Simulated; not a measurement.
ZrH2: enthalpy against pressure

ZrH2, Fm-3m, a = 4.808 Å. The structure is a Materials Project entry; whether it is the stable form wasn't checked. The program: PBE, PAW, 420 eV, Γ-centred 16×16×16 mesh on 3 atoms, Gaussian smearing 0.10 eV; no spin polarisation. Cell and atoms are relaxed at each pressure, and no other structure is tried, so the rows at high pressure may lie past a change of phase. y is the enthalpy over the state at zero pressure; there V0 = 9.263 Å³/atom. The pressures are the targets, met within 0.04 GPa.

```
P (GPa) y (eV/atom)
   -1.0      -0.0580
    0.0       0.0000
    1.0       0.0576
    4.0       0.2279
   12.0       0.6662
   25.0            ?
   50.0       2.5334
   90.0       4.2597
```

Q: Fit y = c1 P + c2 P² + c3 P³ to the other rows, say what c1 and c2 mean, and predict the missing value.

A: Least squares on the rows shown. y = 0.057441 P − 0.00016438 P² + 5.7818×10⁻⁷ P³. Since dH/dP = V, c1 is V0: 0.057441 eV/GPa × 160.2 = 9.202 Å³ against 9.263; c2 = −V0/(2B0) gives B0 = 175 GPa, where a Birch–Murnaghan fit to the volumes of the same runs (not shown) gives 133 GPa: a cubic over this range folds the higher terms into c2. At P = 25.0 the fit asked for gives 1.3423 eV/atom. The run gave 1.3391 eV/atom, so the fit is 0.0032 eV/atom too high, 0.074 % of the span of the series, against an rms of 0.0004 eV/atom on the fitted rows. With a term in P⁴ added, a fit to the same known rows predicts 1.3380 eV/atom, so most of the miss is curvature that the known rows already hold.

Run times: 8 of the runs behind this (inputs of 3 atoms) took 4.5 to 18 s of wall time each (median 8.8 s), on one thread (processor not recorded). Of these: PBE cell relaxation, 18 s. The program was a development build.
